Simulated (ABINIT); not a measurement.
# SnS2 (Berndtite-2T) (P-3m1) in ABINIT: notebook, part 2 of 2

ABINIT 10.8.3 (patched build). The steps go on from the part before.

## (3) Single point, PBEsol (cell relaxed)

Contents of run.abi:

```
# Pseudopotentials
pp_dirpath "./"
pseudos "Sn.upf, S.upf"

# Structure
acell 3.65777696 3.6577769611 6.06043194 Angstrom
rprim
     1.0000000000     0.0000000000     0.0000000000
    -0.4999999999     0.8660254039     0.0000000000
     0.0000000000     0.0000000000     1.0000000000
ntypat 2
znucl 50 16
natom 3
typat 1 2 2
xred
     0.0000000000     0.0000000000     0.0000000000
     0.6666666700     0.3333333300     0.7566970800
     0.3333333300     0.6666666700     0.2433029200
chkprim 0
chksymtnons 0
tolsym 1.0e-6

# Plane-wave basis
ecut 32.0

# k points
kptopt 1
ngkpt 6 6 4
nshiftk 1
shiftk 0.0 0.0 0.0

# Exchange and correlation
ixc -116133

# Bands and occupations
nband 17
occopt 3
tsmear 0.05 eV

# SCF cycle
nstep 100
tolvrs 1.0e-10

# Output
iomode 3
prtwf 0
prteig 0
prtebands 0
enunit 1
prtden 1
prtvha 1
prtvclmb 1
prtpot 1
prtelf 1
```

Potentials or basis: PseudoDojo NC SR PBEsol v0.4.1 standard.

Started as:

```sh
$ abinit run.abi > log 2>&1
```

run.abo:

```text
.Version 10.8.3 of ABINIT
 Symmetries : space group P-3 m 1 (#164); Bravais hP (primitive hexag.)
================================================================================
 Values of the parameters that define the memory need of the present run
     intxc =       0    ionmov =       0      iscf =       7    lmnmax =       6
     lnmax =       6     mgfft =      60  mpssoang =       3    mqgrid =    3001
     natom =       3  nloc_mem =       1    nspden =       1   nspinor =       1
    nsppol =       1      nsym =      12    n1xccc =    2501    ntypat =       2
    occopt =       3   xclevel =       2
       mpw =        4122          nfft =       77760          nkpt =          24
================================================================================
================================================================================

--------------------------------------------------------------------------------
------------- Echo of variables that govern the present computation ------------
--------------------------------------------------------------------------------
 -outvars: echo values of preprocessed input variables --------
            acell      6.9121966841E+00  6.9121966861E+00  1.1452556571E+01 Bohr
              amu      1.18710000E+02  3.20660000E+01
          chkprim           0
      chksymtnons           0
             ecut      3.20000000E+01 Hartree
           enunit           1
              ixc     -116133
         kptrlatt        6    0    0      0    6    0      0    0    4
          kptrlen      4.14731801E+01
            natom           3
            nband          17
            ngfft          36      36      60
             nkpt          24
            nstep         100
             nsym          12
           ntypat           2
           occopt           3
        prtebands           0
           prteig           0
           prtelf           1
           prtpot           1
         prtvclmb           1
           prtvha           1
            prtwf           0
            rprim      1.0000000000E+00  0.0000000000E+00  0.0000000000E+00
                      -4.9999999990E-01  8.6602540390E-01  0.0000000000E+00
                       0.0000000000E+00  0.0000000000E+00  1.0000000000E+00
          spgroup         164
[... 147 lines left out ...]
    3     -0.00000000012281     2.11181851340849     1.47452078746326

 cartesian forces (hartree/bohr) at end:
    1     -0.00000000000000     0.00000000000000    -0.00000000000000
    2     -0.00000000000000    -0.00000000000000    -0.00000985384329
    3      0.00000000000000     0.00000000000000     0.00000985384329
 frms,max,avg= 4.6451463E-06 9.8538433E-06   0.000E+00  0.000E+00  0.000E+00 h/b

 cartesian forces (eV/Angstrom) at end:
    1     -0.00000000000000     0.00000000000000    -0.00000000000000
    2     -0.00000000000000    -0.00000000000000    -0.00050670499500
    3      0.00000000000000     0.00000000000000     0.00050670499500
 frms,max,avg= 2.3886303E-04 5.0670499E-04   0.000E+00  0.000E+00  0.000E+00 e/A
 length scales=  6.912196684056  6.912196686134 11.452556571304 bohr
              =  3.657776960000  3.657776961100  6.060431940000 angstroms
 Fermi (or HOMO) energy (eV) =   3.91540   Average Vxc (eV)=  -9.77770
 Eigenvalues (   eV  ) for nkpt=  24  k points:
 kpt#   1, nband= 17, wtk=  0.00694, kpt=  0.0000  0.0000  0.0000 (reduced coord)
 -17.61264  -17.61264  -17.56851  -17.54204  -17.54204  -10.46211   -8.46329   -2.28414
   2.65526    2.65526    2.95314    2.95314    3.15749    5.08957    6.82147    8.58423
   8.58423
 prteigrs : prtvol=0 or 1, do not print more k-points.

--- !EnergyTerms
iteration_state     : {dtset: 1, }
comment             : Components of total free energy in Hartree
kinetic             :  5.49343800052863E+01
hartree             :  2.97628704836196E+01
xc                  : -2.81435011396617E+01
Ewald energy        : -5.67308030321185E+01
psp_core            :  2.73689289925732E+00
local_psp           : -8.38936320251240E+01
non_local_psp       : -1.93747731167664E+01
internal            : -1.00708565925507E+02
'-kT*entropy'       : -4.65950428197887E-09
total_energy        : -1.00708565930167E+02
total_energy_eV     : -2.74041968580461E+03
band_energy         : -7.43927425053319E+00
...

 Cartesian components of stress tensor (hartree/bohr^3)
  sigma(1 1)=  1.85324363E-05  sigma(3 2)=  0.00000000E+00
  sigma(2 2)=  1.85324313E-05  sigma(3 1)=  0.00000000E+00
  sigma(3 3)=  1.85380120E-05  sigma(2 1)=  3.36960041E-13

-Cartesian components of stress tensor (GPa)         [Pressure= -5.4530E-01 GPa]
- sigma(1 1)=  5.45243102E-01  sigma(3 2)=  0.00000000E+00
- sigma(2 2)=  5.45242954E-01  sigma(3 1)=  0.00000000E+00
- sigma(3 3)=  5.45407144E-01  sigma(2 1)=  9.91370666E-09

== END DATASET(S) ==============================================================
================================================================================

 -outvars: echo values of variables after computation  --------
            acell      6.9121966841E+00  6.9121966861E+00  1.1452556571E+01 Bohr
           etotal     -1.0070856593E+02
            fcart     -8.3103969287E-27  6.7172138620E-27 -0.0000000000E+00
                      -3.3241587715E-27 -7.6768158431E-27 -9.8538432919E-06
                       1.1634555700E-26  9.5960198104E-28  9.8538432919E-06
            rprim      1.0000000000E+00  0.0000000000E+00  0.0000000000E+00
                      -4.9999999990E-01  8.6602540390E-01  0.0000000000E+00
                       0.0000000000E+00  0.0000000000E+00  1.0000000000E+00
           strten      1.8532436344E-05  1.8532431313E-05  1.8538012021E-05
                       0.0000000000E+00  0.0000000000E+00  3.3696004053E-13
           xangst      0.0000000000E+00  0.0000000000E+00  0.0000000000E+00
                       1.8288884799E+00  1.0559092567E+00  4.5859111525E+00
                      -1.2281492143E-10  2.1118185134E+00  1.4745207875E+00
             xred      0.0000000000E+00  0.0000000000E+00  0.0000000000E+00
                       6.6666666667E-01  3.3333333333E-01  7.5669708000E-01
                       3.3333333333E-01  6.6666666667E-01  2.4330292000E-01
 Calculation completed.
```

Results:

- Free energy: -2740.4197 eV
- Pressure: -0.5 GPa
- Band gap on the k mesh: 1.47 eV, indirect (least direct gap 1.80 eV)
- Valence electrons inside the program's atomic spheres: Sn 10.45; S 3.85

Caveat: spin-orbit coupling is left out, which moves the levels of the heavy elements; this functional lacks dispersion, which binds the layers, so the pressure and a relaxed spacing across them are unreliable. A k mesh can miss the band edges.
